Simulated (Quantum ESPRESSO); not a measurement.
A calculation with Quantum ESPRESSO 7.5 of LaP (native input, structure typed inline):

Contents of pw.in:

```
&CONTROL
  calculation = 'scf'
  prefix = 'pwscf'
  outdir = './tmp'
  pseudo_dir = './pseudo'
  tprnfor = .true.
  tstress = .true.
  disk_io = 'low'
/
&SYSTEM
  ibrav = 0
  nat = 2
  ntyp = 2
  ecutwfc = 45
  ecutrho = 360
  nbnd = 14
  occupations = 'smearing'
  smearing = 'fd'
  degauss = 0.00367493
/
&ELECTRONS
  conv_thr = 4d-10
  electron_maxstep = 120
  mixing_beta = 0.5
/
ATOMIC_SPECIES
La   138.9055 la_pbesol_v1.uspp.F.UPF
P     30.9738 p_pbesol_v1.5.uspp.F.UPF
CELL_PARAMETERS angstrom
   0.0000000000    3.0125000000    3.0125000000
   3.0125000000    0.0000000000    3.0125000000
   3.0125000000    3.0125000000    0.0000000000
ATOMIC_POSITIONS crystal
La     0.0000000000    0.0000000000    0.0000000000
P      0.5000000000    0.5000000000    0.5000000000
K_POINTS automatic
8 8 8 0 0 0
```

pp_density.in

```
&INPUTPP
  prefix = 'pwscf'
  outdir = './tmp'
  filplot = 'density.dat'
  plot_num = 0
/
&PLOT
  nfile = 1
  filepp(1) = 'density.dat'
  iflag = 3
  output_format = 6
  fileout = 'density.cube'
/
```

Contents of pp_potential.in:

```
&INPUTPP
  prefix = 'pwscf'
  outdir = './tmp'
  filplot = 'potential.dat'
  plot_num = 11
/
&PLOT
  nfile = 1
  filepp(1) = 'potential.dat'
  iflag = 3
  output_format = 6
  fileout = 'potential.cube'
/
```

Potentials or basis: GBRV 1.5 PBEsol.

The run is started by

```sh
$ OMP_NUM_THREADS=1 mpirun -n 2 pw.x -nk 2 -in pw.in > pw.out
$ OMP_NUM_THREADS=1 mpirun -n 1 pp.x -in pp_density.in > pp_density.out
$ OMP_NUM_THREADS=1 mpirun -n 1 pp.x -in pp_potential.in > pp_potential.out
```

**Question.** Write the same calculation in another form: ASE script, Cartesian positions.

**Answer.** As run:

The input run.py:

```python
import numpy as np
from ase.calculators.espresso import Espresso, EspressoProfile
from ase.io import read

atoms = read('LaP.xyz')

input_data = {
    'control': {'calculation': 'scf', 'prefix': 'pwscf', 'outdir': './tmp', 'tprnfor': True, 'tstress': True, 'disk_io': 'nowf'},
    'system': {'ecutwfc': 45.0, 'ecutrho': 360.0, 'nbnd': 14, 'occupations': 'smearing', 'smearing': 'fd', 'degauss': 0.00367493},
    'electrons': {'conv_thr': 4e-10, 'electron_maxstep': 120, 'mixing_beta': 0.5},
}
pseudopotentials = {'P': 'p_pbesol_v1.5.uspp.F.UPF', 'La': 'la_pbesol_v1.uspp.F.UPF'}
profile = EspressoProfile(command='mpirun -n 2 pw.x -nk 2', pseudo_dir='pseudo')
dft = Espresso(profile=profile, input_data=input_data, pseudopotentials=pseudopotentials, kpts=(8, 8, 8), koffset=(0, 0, 0))
atoms.calc = dft

print(f'energy {atoms.get_potential_energy():.8f} eV')
print('forces (eV/A)')
print(np.round(atoms.get_forces(), 6))
print('stress (eV/A^3, Voigt)')
print(np.round(atoms.get_stress(), 8))
print(f'Fermi level {dft.get_fermi_level():.4f} eV')
```

LaP.xyz

```xyz
2
Lattice="0.0000000000 3.0125000000 3.0125000000 3.0125000000 0.0000000000 3.0125000000 3.0125000000 3.0125000000 0.0000000000" Properties=species:S:1:pos:R:3 pbc="T T T"
La     0.0000000000      0.0000000000      0.0000000000
P      3.0125000000      3.0125000000      3.0125000000
```

Potentials or basis: GBRV 1.5 PBEsol.

Command:

```bash
$ OMP_NUM_THREADS=1 python run.py
```

Both were run:

|  | native input, structure typed inline | ASE script, Cartesian positions |
| --- | --- | --- |
| Pressure | -1.7 GPa | -1.7 GPa |
| Band gap on the k mesh | none (metal or under the smearing width) | none (metal or under the smearing width) |

Keys that steer only the numerical path or the files written may differ.

Timing: of two timed runs behind this (PBEsol single point; inputs of 2 atoms), the shorter took 20 s of wall time and the longer 34 s, on 2 MPI ranks of AMD EPYC 7R43 (Zen 3) or Intel Xeon 6975P-C (Granite Rapids). The hosts were shared, so the times are rough.
